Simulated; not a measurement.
# PdPt: equation of state with LDA

Crystal: PdPt.

```xyz
2
Lattice="1.3834 0.7987 4.5604 -1.3834 0.7987 4.5604 0.0000 -1.5974 4.5604" Properties=species:S:1:pos:R:3 pbc="T T T"
Pt    0.0000    0.0000    6.8406
Pd    0.0000    0.0000    0.0000
```

The cell comes from a database or a generator and needn't be the stable form of this composition.

```
Program             : unnamed code
Task                : equation of state
Functional          : LDA
Potentials or basis : all-electron LAPW, scalar-relativistic
Basis error allowed : 0.001 eV/atom
k mesh              : 11 × 11 × 11
Occupations         : fermi-dirac, width 0.05 eV
Spin                : no spin polarisation
```

| Property | Result |
| --- | --- |
| Equilibrium volume | 14.42 Å³/atom |
| Bulk modulus at fixed shape and positions | 271 GPa |
| Pressure derivative of the bulk modulus | 5.5 |

Energy against volume, from the lowest point:
| volume (Å³/atom) | energy (meV/atom) |
| --- | --- |
| 14.210 | 2.03 |
| 14.512 | 0.00 |
| 14.814 | 8.21 |
| 15.117 | 25.39 |
| 15.419 | 50.37 |
| 15.721 | 82.12 |
| 16.024 | 119.74 |

All runs of the series together: 14 min on 1 thread of AMD EPYC 7R43 64-Core Processor (Zen 3), with other jobs on the host.

Caveat: the cell was scaled at fixed shape and fractional positions, which overstates the stiffness of a crystal with free parameters, most of all of layers and chains. Spin-orbit coupling is left out, which matters for the levels of Pt.
